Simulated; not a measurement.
Input for the program (plane-wave DFT, PAW):

```yaml
crystal:
  lattice:
    - [3.126038, 0.0, 0.0]
    - [0.0, 3.126038, 0.0]
    - [0.0, 0.0, 3.126038]
  atoms:
    - { symbol: Zr, position: [-0.0115097769, 0.0433903874, 0.0169479706] }
    - { symbol: H, position: [0.0, 0.5, 0.5] }
    - { symbol: H, position: [0.5, 0.0, 0.5] }
    - { symbol: H, position: [0.5, 0.5, 0.0] }
basis:
  ecutwfc: 420
kpoints:
  mp_grid: { grid: [12, 12, 12] }
hamiltonian:
  xc: pbesol
scf:
  occupations: { method: gaussian, width: 0.1 }
output:
  forces: true
  stress: true
  eigenvalues: true
```

Launched with
```bash
dft run input.yaml --threads 1 --pin off --max-ram 1331MiB --backend cpu --events-out ev --progress --plain --runs-dir out
```

Level of theory: DFT PBEsol, scalar-relativistic, plane waves, PAW.

From the run's log, abridged:

```
Pseudopotentials: kind: paw
Pseudopotential: Zr, paw, valence charge 12, recommended cutoff 420 eV (normal)
Pseudopotential: H, paw, valence charge 1, recommended cutoff 420 eV (normal)
Functional definition: PBEsol
Crystal: 4 atoms, lattice volume = 30.548 Å³
Basis set: ecut = 420 eV, 619 PW (Γ), exchange–correlation on 48×48×48 points (8 copies of the dense FFT grid, shifted against one another)
Bands: 12, of which v1, the nominal top of the filled ones, is band 8 counted from 1 (7 counted from 0)
Symmetry: 1 space group operations
Space group: P1 (ITA 1), of the structure as read, at distance tolerance 3.1e-5 Å
k-points: 868 of 1728 (time reversal used)
Initial density: superposition of atomic densities (neutral atoms: chi_scale 0, normalization atom), corrected by the library's trained network
Initial wavefunctions: pseudopotential atomic-orbital guess
Functional: x = pbesol(κ = 0.804, μ = 0.12345679), c = pbesol(β = 0.046)
SCF iter   1: F=—  HF=-4176.935089 eV  |F-HF|=—  |Δ(HF+E_count)|=         —  Δρ=1.03e-2  dr2=2.11e-2  ethr=1.77e-3  ⟨swp⟩=5.0  Hψ=52253  notcnv=0
SCF iter   2: F=—  HF=-4176.930442 eV  |F-HF|=—  |Δ(HF+E_count)|=   4.65e-3  Δρ=5.37e-3  dr2=6.01e-3  ethr=1.41e-4  ⟨swp⟩=1.0  Hψ=17360  notcnv=0
SCF iter   3: F=—  HF=-4176.928848 eV  |F-HF|=—  |Δ(HF+E_count)|=   1.59e-3  Δρ=3.58e-4  dr2=4.31e-5  ethr=4.00e-5  ⟨swp⟩=2.1  Hψ=12890  notcnv=0
SCF iter   4: F=—  HF=-4176.928845 eV  |F-HF|=—  |Δ(HF+E_count)|=   2.83e-6  Δρ=1.50e-4  dr2=6.20e-6  ethr=2.87e-7  ⟨swp⟩=2.0  Hψ=13199  notcnv=0
SCF iter   5: F=—  HF=-4176.928843 eV  |F-HF|=—  |Δ(HF+E_count)|=   1.63e-6  Δρ=3.23e-5  dr2=1.64e-7  ethr=4.14e-8  ⟨swp⟩=2.4  Hψ=14980  notcnv=0
SCF iter   6: F=-4176.928843 eV  HF=-4176.928843 eV  |F-HF|=1.31e-9  |Δ(HF+E_count)|=   5.45e-9  Δρ=4.85e-6  dr2=3.77e-9  ethr=6.67e-10  ⟨swp⟩=5.2  Hψ=36331  notcnv=0
SCF 1 converged in 6 iterations: F = -4176.928843 eV  dr2 = 3.77e-9
SCF converged after 6 iterations
Free energy (F): -4176.928843 eV
Harris-Foulkes:  -4176.928843 eV  (|F-HF|=1.31e-9)
Internal energy: -4176.922948 eV  (E = F + TS)
E sigma→0 (E₀):  -4176.925895 eV
Entropy (-TS):   -0.005896 eV (-1.474 meV/atom)
Fermi energy:    11.686334 eV
--- Per-component energies (eV) ---
  E_band       = -116.295950
  E_kinetic    = 374.789388
  E_local      = -699.095930  (includes V_loc(G=0)·N_el)
  E_nonlocal   = 84.767273
  E_hartree    = 216.499819
  E_xc         = -188.369931
  E_vxc        = -226.800288  (∫ρ·V_xc dr)
  E_paw        = -2901.210565  (= ΣΔE_a)
  E_vpaw       = -82.953620  (= ΣTr[D̂ρ^β])
  E_aug_tail   = -0.003056  (compensation charges beyond the density's cutoff)
  E_ewald      = -1064.465666
  E_core_change = 0.165720  (= ΣΔE_core)
  E_smearing   = -0.005896  (= −TS)
--- Forces (eV/Å), atoms counted from 1 ---
  atom   1  Zr     0.20910176    -0.73981282    -0.30707270
  atom   2  H     -0.05388685     0.27001525     0.12519637
  atom   3  H     -0.07040815     0.20412367     0.10234104
  atom   4  H     -0.08480838     0.26567469     0.07953694
--- Stress (GPa, compression-positive) ---
       -3.867229      -0.561626      -0.201116
       -0.561626      -2.494360       0.832537
       -0.201116       0.832537      -3.748027
  P = ⅓ Tr σ = -3.3699 GPa (-33.699 kbar)
--- Band table (eV; the first three rows and the last of 868) ---
  k-point 0: bands = ["-37.4029", "-15.1590", "-15.1573", "-15.1511", "1.5981", "7.5530", "7.6773", "15.4466", "15.4488", "15.4695", "17.0962", "17.6632"]
  k-point 1: bands = ["-37.3983", "-15.2116", "-15.1538", "-15.1470", "1.7339", "7.5922", "7.7541", "15.0482", "15.1495", "15.4689", "16.9415", "17.3331"]
  k-point 2: bands = ["-37.3856", "-15.3563", "-15.1418", "-15.1346", "2.1240", "7.6171", "8.0088", "14.2437", "14.4612", "15.5172", "16.3389", "16.6402"]
  k-point 867: bands = ["-37.2031", "-15.6688", "-15.6664", "-15.6530", "5.8926", "5.9083", "5.9665", "15.0869", "17.2965", "17.3153", "17.5229", "17.5695"]
```

Self-consistency was reached.

Timing: the PBEsol single point behind this (4 atoms in its input) needed 93 s of wall time on one thread (processor not recorded). The program was a development build.
